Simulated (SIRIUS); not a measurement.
# LuAs (Fm-3m) in SIRIUS: a series of runs, part 3 of 3

SIRIUS 7.12.0.

### Step 8. Equation of state, PBEsol, 24.23 Å³/atom (volume scaled by 1.06)

Contents of sirius.json:

```json
{
  "control": {
    "processing_unit": "cpu",
    "std_evp_solver_name": "lapack",
    "gen_evp_solver_name": "lapack",
    "verbosity": 2,
    "print_forces": false,
    "ortho_rf": true,
    "use_second_variation": true,
    "rmt_max": 3.0,
    "num_bands_to_print": 24,
    "save_wf": true
  },
  "parameters": {
    "electronic_structure_method": "full_potential_lapwlo",
    "xc_functionals": ["XC_GGA_X_PBE_SOL", "XC_GGA_C_PBE_SOL"],
    "core_relativity": "dirac",
    "valence_relativity": "iora",
    "num_fv_states": 31,
    "smearing": "fermi_dirac",
    "smearing_width": 0.0018374661,
    "pw_cutoff": 20,
    "gk_cutoff": 3.51,
    "lmax_apw": 11,
    "lmax_rho": 8,
    "lmax_pot": 8,
    "num_mag_dims": 0,
    "auto_rmt": 0,
    "ngridk": [8, 8, 8],
    "shiftk": [0, 0, 0],
    "num_dft_iter": 80,
    "energy_tol": 1e-07,
    "density_tol": 1e-05,
    "use_symmetry": true
  },
  "settings": {"tol_ne": 1e-10},
  "iterative_solver": {"type": "exact"},
  "mixer": {"type": "anderson", "beta": 0.5, "max_history": 8},
  "unit_cell": {
    "lattice_vectors": [[0.0, 5.4685946758, 5.4685946758], [5.4685946758, 0.0, 5.4685946758], [5.4685946758, 5.4685946758, 0.0]],
    "atom_types": ["As", "Lu"],
    "atom_files": {"As": "As.json", "Lu": "Lu.json"},
    "atoms": {"As": [[0.0, 0.0, 0.0]], "Lu": [[0.5, 0.5, 0.5]]}
  }
}
```

Contents of As.json:

```json
{
  "name": "arsenic",
  "symbol": "As",
  "number": 33,
  "mass": 74.9216,
  "rmin": 1e-06,
  "rmt": 2.4,
  "nrmt": 800,
  "rinf": 15.07,
  "core": "1s2s2p",
  "valence": [
    {"basis": [{"enu": 0.03, "dme": 0, "n": 0, "auto": 0}, {"enu": 0.03, "dme": 1, "n": 0, "auto": 0}]},
    {"l": 0, "n": 1, "basis": [{"enu": 0.0086, "dme": 0, "n": 0, "auto": 0}]},
    {"l": 1, "n": 2, "basis": [{"enu": 0.13, "dme": 0, "n": 0, "auto": 0}]},
    {"l": 2, "n": 3, "basis": [{"enu": 0.13, "dme": 0, "n": 0, "auto": 0}]},
    {"l": 3, "n": 4, "basis": [{"enu": 0.13, "dme": 0, "n": 0, "auto": 0}]}
  ],
  "lo": [
    {
      "l": 0,
      "basis": [{"enu": 0.0086, "dme": 0, "n": 0, "auto": 0}, {"enu": 0.0086, "dme": 1, "n": 0, "auto": 0}]
    },
    {
      "l": 0,
      "basis": [{"enu": 0.0086, "dme": 1, "n": 0, "auto": 0}, {"enu": 0.0086, "dme": 2, "n": 0, "auto": 0}]
    },
    {
      "l": 0,
      "basis": [{"enu": -6.6208, "dme": 0, "n": 3, "auto": 1}, {"enu": -6.6208, "dme": 1, "n": 3, "auto": 1}]
    },
    {
      "l": 0,
      "basis": [{"enu": 0.0086, "dme": 0, "n": 0, "auto": 0}, {"enu": 2.0919, "dme": 0, "n": 0, "auto": 0}]
    },
    {"l": 1, "basis": [{"enu": 0.13, "dme": 0, "n": 0, "auto": 0}, {"enu": 0.13, "dme": 1, "n": 0, "auto": 0}]},
    {
      "l": 1,
      "basis": [{"enu": -4.5709, "dme": 0, "n": 3, "auto": 1}, {"enu": -4.5709, "dme": 1, "n": 3, "auto": 1}]
    },
    {
      "l": 1,
      "basis": [{"enu": -4.5709, "dme": 1, "n": 3, "auto": 1}, {"enu": 0.13, "dme": 0, "n": 0, "auto": 0}]
    },
    {"l": 1, "basis": [{"enu": 0.13, "dme": 0, "n": 0, "auto": 0}, {"enu": 3.3244, "dme": 0, "n": 0, "auto": 0}]},
    {"l": 2, "basis": [{"enu": 0.13, "dme": 0, "n": 0, "auto": 0}, {"enu": 0.13, "dme": 1, "n": 0, "auto": 0}]},
    {
      "l": 2,
      "basis": [{"enu": -1.1785, "dme": 0, "n": 3, "auto": 1}, {"enu": -1.1785, "dme": 1, "n": 3, "auto": 1}]
    },
    {
      "l": 2,
      "basis": [{"enu": -1.1785, "dme": 1, "n": 3, "auto": 1}, {"enu": 0.13, "dme": 0, "n": 0, "auto": 0}]
    },
    {"l": 2, "basis": [{"enu": 0.13, "dme": 0, "n": 0, "auto": 0}, {"enu": 3.7411, "dme": 0, "n": 0, "auto": 0}]},
    {"l": 3, "basis": [{"enu": 0.13, "dme": 0, "n": 0, "auto": 0}, {"enu": 0.13, "dme": 1, "n": 0, "auto": 0}]},
    {"l": 3, "basis": [{"enu": 0.13, "dme": 0, "n": 0, "auto": 0}, {"enu": 3.1508, "dme": 0, "n": 0, "auto": 0}]}
  ],
  "free_atom": [... radial grid and density of the free atom, the start of the SCF ...]
}
```

Contents of Lu.json:

```json
{
  "name": "lutetium",
  "symbol": "Lu",
  "number": 71,
  "mass": 174.9668,
  "rmin": 1e-06,
  "rmt": 2.65,
  "nrmt": 800,
  "rinf": 19.67,
  "core": "1s2s2p3s3p3d4s4p4d",
  "valence": [
    {"basis": [{"enu": 0.03, "dme": 0, "n": 0, "auto": 0}, {"enu": 0.03, "dme": 1, "n": 0, "auto": 0}]},
    {"l": 0, "n": 1, "basis": [{"enu": 0.1276, "dme": 0, "n": 0, "auto": 0}]},
    {"l": 1, "n": 2, "basis": [{"enu": 0.13, "dme": 0, "n": 0, "auto": 0}]},
    {"l": 2, "n": 3, "basis": [{"enu": 0.13, "dme": 0, "n": 0, "auto": 0}]},
    {"l": 3, "n": 4, "basis": [{"enu": 0.0321, "dme": 0, "n": 0, "auto": 0}]},
    {"l": 4, "n": 5, "basis": [{"enu": 0.13, "dme": 0, "n": 0, "auto": 0}]}
  ],
  "lo": [
    {
      "l": 0,
      "basis": [{"enu": 0.1276, "dme": 0, "n": 0, "auto": 0}, {"enu": 0.1276, "dme": 1, "n": 0, "auto": 0}]
    },
    {
      "l": 0,
      "basis": [{"enu": -2.037, "dme": 0, "n": 5, "auto": 1}, {"enu": -2.037, "dme": 1, "n": 5, "auto": 1}]
    },
    {
      "l": 0,
      "basis": [{"enu": -2.037, "dme": 1, "n": 5, "auto": 1}, {"enu": 0.1276, "dme": 0, "n": 0, "auto": 0}]
    },
    {
      "l": 0,
      "basis": [{"enu": 0.1276, "dme": 0, "n": 0, "auto": 0}, {"enu": 2.406, "dme": 0, "n": 0, "auto": 0}]
    },
    {"l": 1, "basis": [{"enu": 0.13, "dme": 0, "n": 0, "auto": 0}, {"enu": 0.13, "dme": 1, "n": 0, "auto": 0}]},
    {
      "l": 1,
      "basis": [{"enu": -0.9641, "dme": 0, "n": 5, "auto": 1}, {"enu": -0.9641, "dme": 1, "n": 5, "auto": 1}]
    },
    {
      "l": 1,
      "basis": [{"enu": -0.9641, "dme": 1, "n": 5, "auto": 1}, {"enu": 0.13, "dme": 0, "n": 0, "auto": 0}]
    },
    {"l": 1, "basis": [{"enu": 0.13, "dme": 0, "n": 0, "auto": 0}, {"enu": 2.7501, "dme": 0, "n": 0, "auto": 0}]},
    {"l": 2, "basis": [{"enu": 0.13, "dme": 0, "n": 0, "auto": 0}, {"enu": 0.13, "dme": 1, "n": 0, "auto": 0}]},
    {"l": 2, "basis": [{"enu": 0.13, "dme": 1, "n": 0, "auto": 0}, {"enu": 0.13, "dme": 2, "n": 0, "auto": 0}]},
    {"l": 2, "basis": [{"enu": 0.13, "dme": 0, "n": 0, "auto": 0}, {"enu": 2.3514, "dme": 0, "n": 0, "auto": 0}]},
    {
      "l": 3,
      "basis": [{"enu": 0.0321, "dme": 0, "n": 0, "auto": 0}, {"enu": 0.0321, "dme": 1, "n": 0, "auto": 0}]
    },
    {
      "l": 3,
      "basis": [{"enu": 0.0321, "dme": 1, "n": 0, "auto": 0}, {"enu": 0.0321, "dme": 2, "n": 0, "auto": 0}]
    },
    {
      "l": 3,
      "basis": [{"enu": 0.0321, "dme": 0, "n": 0, "auto": 0}, {"enu": 2.5098, "dme": 0, "n": 0, "auto": 0}]
    },
    {"l": 4, "basis": [{"enu": 0.13, "dme": 0, "n": 0, "auto": 0}, {"enu": 0.13, "dme": 1, "n": 0, "auto": 0}]},
    {"l": 4, "basis": [{"enu": 0.13, "dme": 0, "n": 0, "auto": 0}, {"enu": 2.8641, "dme": 0, "n": 0, "auto": 0}]}
  ],
  "free_atom": [... radial grid and density of the free atom, the start of the SCF ...]
}
```

Contents of sirius_start.json:

```json
{
  "control": {
    "processing_unit": "cpu",
    "std_evp_solver_name": "lapack",
    "gen_evp_solver_name": "lapack",
    "verbosity": 1,
    "print_forces": false,
    "ortho_rf": true,
    "use_second_variation": true,
    "rmt_max": 3.0,
    "num_bands_to_print": 24,
    "save_wf": false
  },
  "parameters": {
    "electronic_structure_method": "full_potential_lapwlo",
    "xc_functionals": ["XC_LDA_X", "XC_LDA_C_PW"],
    "core_relativity": "dirac",
    "valence_relativity": "iora",
    "num_fv_states": 31,
    "smearing": "fermi_dirac",
    "smearing_width": 0.0055123983,
    "pw_cutoff": 20,
    "gk_cutoff": 2.81,
    "lmax_apw": 11,
    "lmax_rho": 8,
    "lmax_pot": 8,
    "num_mag_dims": 0,
    "auto_rmt": 0,
    "ngridk": [3, 3, 3],
    "shiftk": [0, 0, 0],
    "num_dft_iter": 30,
    "energy_tol": 0.01,
    "density_tol": 0.05,
    "use_symmetry": true
  },
  "settings": {"tol_ne": 1e-10},
  "iterative_solver": {"type": "exact"},
  "mixer": {"type": "anderson", "beta": 0.5, "max_history": 8},
  "unit_cell": {
    "lattice_vectors": [[0.0, 5.4685946758, 5.4685946758], [5.4685946758, 0.0, 5.4685946758], [5.4685946758, 5.4685946758, 0.0]],
    "atom_types": ["As", "Lu"],
    "atom_files": {"As": "As.json", "Lu": "Lu.json"},
    "atoms": {"As": [[0.0, 0.0, 0.0]], "Lu": [[0.5, 0.5, 0.5]]}
  }
}
```

Started as:

```console
$ OMP_NUM_THREADS=1 sirius.scf --input=sirius_start.json --output=start.json
$ OMP_NUM_THREADS=1 sirius.scf --input=sirius.json --output=output.json --task=1
```

It took 69 s on 1 thread of Arm Neoverse V2, shared host; peak memory 0.51 GiB.

It converged, with:

| Property | Result |
| --- | --- |
| Free energy | -458138.8853 eV |
| Band gap on the k mesh | none (metal or under the smearing width) |
| All electrons inside the program's atomic spheres | Lu 68.89; As 31.62 (radii As 2.4, Lu 2.65 bohr) |

### Step 9. Equation of state, PBEsol

Potentials or basis: all-electron FP-LAPW, apw+lo standard.

This step only gathers the single runs of the series.

Results:

- Equilibrium volume: 22.07 Å³/atom
- Bulk modulus: 89 GPa
- Pressure derivative of the bulk modulus: 4.9

Energy against volume, from the lowest point:
| volume (Å³/atom) | energy (meV/atom) |
| --- | --- |
| 21.491 | 4.21 |
| 21.948 | 0.00 |
| 22.405 | 1.00 |
| 22.863 | 7.12 |
| 23.320 | 17.36 |
| 23.777 | 31.32 |
| 24.234 | 48.73 |
